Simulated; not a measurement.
WS2, a slab with vacuum:

```
CELL_PARAMETERS angstrom
3.18352 0.00000 0.00000
-1.59176 2.75701 0.00000
0.00000 0.00000 16.95058
ATOMIC_POSITIONS crystal
W 0.00000 0.00000 0.00000
S 0.33333 0.66667 0.09200
S 0.33333 0.66667 0.90800
```

Base run:

| Quantity | Value |
| --- | --- |
| Program | unnamed code |
| Functional | PBEsol |
| Potentials or basis | all-electron LAPW, scalar-relativistic |
| Cutoff | 259 eV |
| Density cutoff | 1037 eV |
| Basis error allowed | 0.002 eV/atom |
| k mesh | 10 × 10 × 2 |
| Occupations | fermi-dirac, width 0.05 eV |
| Spin | no spin polarisation |
| Hubbard terms | W d U = 4 eV |

Its results: band gap on the k mesh 1.93 eV, indirect (least direct gap 1.97 eV); largest force 0.106 eV/Å.

**Question.** After a change of settings the same cell gave: band gap on the k mesh 1.77 eV, direct; largest force 0.096 eV/Å. Which change was it?
A. potentials or basis from all-electron LAPW, scalar-relativistic to all-electron LAPW, non-relativistic; hubbard terms from W d U = 4 eV to none
B. functional from PBEsol to LDA; hubbard terms from W d U = 4 eV to none
C. hubbard terms from W d U = 4 eV to W d U = 6 eV
D. basis error allowed from 0.002 eV/atom to 0.001 eV/atom; hubbard terms from W d U = 4 eV to none

**Answer.** C.

Caveats: U is the effective U less J, on atomic orbitals that reach past the spheres; spin-orbit coupling is left out, which moves the levels of the heavy elements.

Not every run made on this cell is shown here.

Run times: 12 timed runs behind this (inputs of 3 atoms) took 37 to 96 s of wall time each (median 50 s), on 2 threads of various Arm Neoverse and Intel Xeon processors. Among them: PBEsol single point, 38 s; LDA band structure, 51 s; PBEsol band structure (5 runs), 38 to 96 s each. This isn't a like-for-like benchmark. The hosts were shared, and the program was a development build.
